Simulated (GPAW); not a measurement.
# MgTe (F-43m) in GPAW: settings compared, part 3 of 3

GPAW 26.7.0. The steps go on from the part before.

### Step 4. G0W0 quasiparticle levels, PBE

This run uses another cell than the first one, of 35.79 Å³/atom, 1.060 times its volume.

run.py reads:

```python
import json
import numpy as np
from ase import Atoms
from ase.dft.bandgap import bandgap
from ase.io import write
from gpaw import GPAW, PW
from gpaw.response.g0w0 import G0W0

atoms = Atoms(['Te', 'Mg'],
              cell=[[0.0, 3.2953874429, 3.2953874429],
                    [3.2953874429, 0.0, 3.2953874429],
                    [3.2953874429, 3.2953874429, 0.0]],
              scaled_positions=[[0.25, 0.25, 0.25],
                                [0.0, 0.0, 0.0]],
              pbc=True)

calc = GPAW(mode=PW(600),
            xc='PBE',
            kpts={'size': (2, 2, 2), 'gamma': True},
            occupations={'name': 'fermi-dirac', 'width': 0.001},
            nbands=16,
            convergence={'density': 1e-06},
            maxiter=150,
            txt='gpaw.txt')
atoms.calc = calc
energy = atoms.get_potential_energy()
calc.write('gs.gpw')
write('result.traj', atoms)
print(f'Energy: {energy:.6f} eV')
print('Fermi level:', round(calc.get_fermi_level(), 4), 'eV')
print(f'Gap: {bandgap(calc)[0]:.4f} eV, direct: {bandgap(calc, direct=True)[0]:.4f} eV')

calc.diagonalize_full_hamiltonian(nbands=157)
calc.write('full.gpw', mode='all')

ibz = calc.get_ibz_k_points()
gap, vbm, cbm = bandgap(calc, output=None)
gap, direct, _ = bandgap(calc, direct=True, output=None)
gamma = int(np.abs(ibz).sum(1).argmin())
kpts = sorted({gamma, vbm[1], cbm[1], direct[1]})
gw = G0W0(calc='full.gpw',
          filename='gw',
          ecut=96.2,
          ecut_extrapolation=True,
          relbands=(-2, 2),
          kpts=kpts,
          integrate_gamma='WS',
          ppa=True)
gw.calculate()
results = {mode: {key: np.asarray(r[key]).tolist() for key in ['f', 'eps', 'vxc', 'exx', 'sigma', 'Z', 'qp', 'sigma_eskn']}
           for mode, r in gw.all_results.items()}
json.dump({'kpts': ibz[kpts].tolist(), 'results': results}, open('gw.json', 'w'))
for mode, r in results.items():
    f, qp = np.array(r['f']), np.array(r['qp'])
    print(mode, 'quasiparticle energies (eV):')
    print(qp.round(3))
    print(mode, 'gap:', round(qp[f < 0.5].min() - qp[f > 0.5].max(), 4), 'eV')
```

Potentials or basis: GPAW PAW data sets (gpaw-data 1.2.1), pw.

Command:

```sh
> OMP_NUM_THREADS=1 python run.py
```

gpaw.txt:

```text
__  _  _
 | _ |_)|_||  |
 |__||  | ||/\| - 26.7.0

Input parameters:
  mode=PW(ecut=600.0),
  convergence={'density': 1e-06},
  kpts=MonkhorstPack(size=(2, 2, 2), gamma=True),
  maxiter=150,
  nbands=16,
  occupations=Occupations(name='fermi-dirac', width=0.001),
  xc=XC(name='PBE')

Diagonalizing LCAO Hamiltonian
Converting LCAO to pw mode

            Te

       Mg

Atoms  # Å, Bohr magnetons
|   | symbol |        x |        y |        z |    initial magnetic moments |
|---|--------|----------|----------|----------|-----------------------------|
| 0 |     Te | 1.647694 | 1.647694 | 1.647694 | ( 0.0000,  0.0000,  0.0000) |
| 1 |     Mg | 0.000000 | 0.000000 | 0.000000 | ( 0.0000,  0.0000,  0.0000) |

Unit cell  # Å
| periodic |        x |        y |        z |  lengths |    angles |
|----------|----------|----------|----------|----------|-----------|
|      yes | 0.000000 | 3.295387 | 3.295387 | 4.660382 | 60.000000 |
|      yes | 3.295387 | 0.000000 | 3.295387 | 4.660382 | 60.000000 |
|      yes | 3.295387 | 3.295387 | 0.000000 | 4.660382 | 60.000000 |

Number of symmetries: 24
Symmetry operations  # r_c * U_cc + t_c -> r_c
|    | kind |            matrix            |
|----|------|------------------------------|
|  0 |  E   |  1, 0, 0,  0, 1, 0,  0, 0, 1 |
|  1 |  σ   |  1, 0, 0,  0, 0, 1,  0, 1, 0 |
|  2 |  σ   |  1, 0,-1,  0, 1,-1,  0, 0,-1 |
|  3 |  C3  |  1, 0,-1,  0, 0,-1,  0, 1,-1 |
|  4 |  C3  |  1,-1, 0,  0,-1, 1,  0,-1, 0 |
|  5 |  σ   |  1,-1, 0,  0,-1, 0,  0,-1, 1 |
|  6 |  σ   |  0, 1, 0,  1, 0, 0,  0, 0, 1 |
|  7 |  C3  |  0, 1, 0,  0, 0, 1,  1, 0, 0 |
|  8 |  C2  |  0, 1,-1,  1, 0,-1,  0, 0,-1 |
|  9 |  S4  |  0, 1,-1,  0, 0,-1,  1, 0,-1 |
| 10 |  C3  |  0, 0, 1,  1, 0, 0,  0, 1, 0 |
| 11 |  σ   |  0, 0, 1,  0, 1, 0,  1, 0, 0 |
| 12 |  S4  |  0, 0,-1,  1, 0,-1,  0, 1,-1 |
| 13 |  C3  |  0, 0,-1,  0, 1,-1,  1, 0,-1 |
| 14 |  S4  |  0,-1, 1,  1,-1, 0,  0,-1, 0 |
| 15 |  C2  |  0,-1, 1,  0,-1, 0,  1,-1, 0 |
| 16 |  C3  |  0,-1, 0,  1,-1, 0,  0,-1, 1 |
| 17 |  S4  |  0,-1, 0,  0,-1, 1,  1,-1, 0 |
| 18 |  S4  | -1, 1, 0, -1, 0, 1, -1, 0, 0 |
| 19 |  C3  | -1, 1, 0, -1, 0, 0, -1, 0, 1 |
| 20 |  C3  | -1, 0, 1, -1, 1, 0, -1, 0, 0 |
| 21 |  S4  | -1, 0, 1, -1, 0, 0, -1, 1, 0 |
| 22 |  σ   | -1, 0, 0, -1, 1, 0, -1, 0, 1 |
| 23 |  C2  | -1, 0, 0, -1, 0, 1, -1, 1, 0 |

BZ-sampling:
  Number of BZ points: 8
  Number of IBZ points: 3

  Monkhorst-Pack size: [2, 2, 2]
  Monkhorst-Pack shift: [0.25, 0.25, 0.25]

K-points  # in reciprocal-cell coordinates
|   |                                coordinates |     weight |
|---|--------------------------------------------|------------|
| 0 | (  0.00000000,   0.00000000,   0.00000000) | 0.12500000 |
| 1 | (  0.50000000,   0.50000000,   0.00000000) | 0.37500000 |
| 2 | (  0.50000000,   0.50000000,   0.50000000) | 0.50000000 |

Plane wave coefficients: 2421
Cutoff: 600.0 eV

Spin-components: 1 (collinear spins)
Bands:           16
Projectors:      10
Spin-degeneracy: 2
Datatype:        complex128

Parallelization:
  kpt:    1
  domain: 1
  band:   1

Density:
  Valence electrons: 16.0
  Components: 1
  Grid points: [27 27 27]
  Charge: 0.0  # |e|

Potential:
  Grid points: [27 27 27]

species:
  Te:
    name:    Tellurium
    Z:       52.0
    valence: 6
    core:    46
    charge:  0.0  # [|e|]
    compensation charges:
      type: gauss
      rc: 0.36  # [Å]
      lmax: 2
    cutoffs:
      filter: 2.09  # [Å]
      core: 3.17  # [Å]
    projectors
    | kind |    occ | energy [eV] | rcut [Å] |
    |------|--------|-------------|----------|
    |   5s |  2.000 |     -15.089 |    1.180 |
    |   5p |  4.000 |      -5.955 |    1.196 |
    |    s |        |      12.123 |    1.180 |
    |    p |        |      21.256 |    1.196 |
    |    d |        |       0.000 |    1.238 |

    Using partial waves for Te as LCAO basis

  Mg:
    name:    Magnesium
    Z:       12.0
    valence: 10
    core:    2
    charge:  0.0  # [|e|]
    compensation charges:
      type: gauss
      rc: 0.33  # [Å]
      lmax: 2
    cutoffs:
      filter: 1.86  # [Å]
      core: 0.54  # [Å]
    projectors
    | kind |    occ | energy [eV] | rcut [Å] |
    |------|--------|-------------|----------|
    |   2s |  2.000 |     -79.840 |    1.090 |
    |   3s |  2.000 |      -4.705 |    1.090 |
    |   2p |  6.000 |     -46.613 |    1.085 |
    |   3p |  0.000 |      -1.330 |    1.085 |
    |    d |        |       0.000 |    1.037 |

    Using partial waves for Mg as LCAO basis

Reference energy: -190240.328323  # eV

eigensolver:
  PPCG
  Converge bands: occupied
  niter=2

density mixing:
  MSR1-Mixer
  Pratt-step length: 0.05
  Maximum mixing coefficient: 0.75
  Old densities: 10
  SVD Regularization: 0.005
  Good broyden scale: 1.0
  Trust region scale: 1.0
  Backstep threshold: 4.0
  History deletion threshold: 6.0
  Fourier metric: weight=20.0, sigma=0.015

occupation numbers:
  Fermi-Dirac:
    width: 0.0010  # eV

poisson solver:
  ecut: 4800.0  # eV

xc functional:
  name: PBE with 2 nearest neighbor stencil

convergence criteria:
- Maximum integral of absolute [dens]ity change: 1e-06 electrons / valence electron
- Maximum [total energy] change in last 3 cyles: 0.0005 eV / valence electron
- Maximum integral of absolute [eigenst]ate change: 4e-08 eV^2 / valence electron
maximum number of iterations: 150

SCF iterations
|iter     | |      energy | eigst |  dens |
|---------|-|-------------|-------|-------|
|iter:   1| |   -6.011009 | +0.07 |       |
|iter:   2| |   -5.955439 | -1.79 | -1.06 |
|iter:   3| |   -5.727445 | -1.61 | -1.09 |
|iter:   4| |   -5.738049 | -2.92 | -1.66 |
|iter:   5| |   -5.740291 | -3.50 | -2.13 |
|iter:   6| |   -5.740332c| -4.90 | -3.11 |
|iter:   7| |   -5.740337c| -5.88 | -3.58 |
|iter:   8| |   -5.740337c| -6.81 | -4.70 |
|iter:   9| |   -5.740337c| -7.73c| -5.14 |
|iter:  10| |   -5.740337c| -7.84c| -6.09c|

Converged in 10 steps
Energy contributions relative to reference atoms: (reference = -190240.328323)

Energy contributions:
  Kinetic:          11.120349
  Coulomb:          -9.364028
  Zero:              0.197119
  External:          0.000000
  Xc:               -7.693777
  Entropy:          -0.000000
  Spinorbit:         0.000000
  ----------------------------
  Free energy:      -5.740337
  Extrapolated:     -5.740337

dipole moment: (-13.501943, -13.501943, -13.501943)  # |e|*Ang

Fermi level: 2.468
Eigenvalues  # (at kpt = [0.000, 0.000, 0.000])
| band index |      eig [eV] | occ [0-2] |
|------------|---------------|-----------|
|          0 |       -73.825 |     2.000 |
|          1 |       -40.603 |     2.000 |
|          2 |       -40.603 |     2.000 |
|          3 |       -40.603 |     2.000 |
|          4 |        -8.022 |     2.000 |
|          5 |         1.892 |     2.000 |
[... 8 lines left out ...]
|         14 |        10.316 |     0.000 |
|         15 |        12.003 |     0.000 |

Gap: 2.107 eV
Transition (v -> c):
  (s=0, k=0, n=7, [0.00, 0.00, 0.00]) -> (s=0, k=0, n=8, [0.00, 0.00, 0.00])
No difference between direct/indirect transitions
# Writing to gs.gpw (mode='')

Matrix size: 2421x2421
# Writing to full.gpw (mode='all')
```

Wall time 64 s (1 thread of Arm Neoverse V1, shared host); peak memory 0.67 GiB.

These settings aren't checked as converged: the numbers below hold their error.

Results:

```yaml
Free_energy: -5.7403 eV
Band_gap_on_the_k_mesh_mean-field_level: 2.11 eV, direct
Quasiparticle_gap: 3.40 eV
Least_direct_quasiparticle_gap: 3.40 eV
```

Caveat: the k mesh is coarse (spacing up to 0.83 Å⁻¹), so the values aren't converged; the quasiparticle gap is taken among the few k points that were corrected; the k mesh is too small for a converged quasiparticle gap; the long-wavelength limit can be off by a per cent or two; spin-orbit coupling is left out, which moves the levels of the heavy elements.
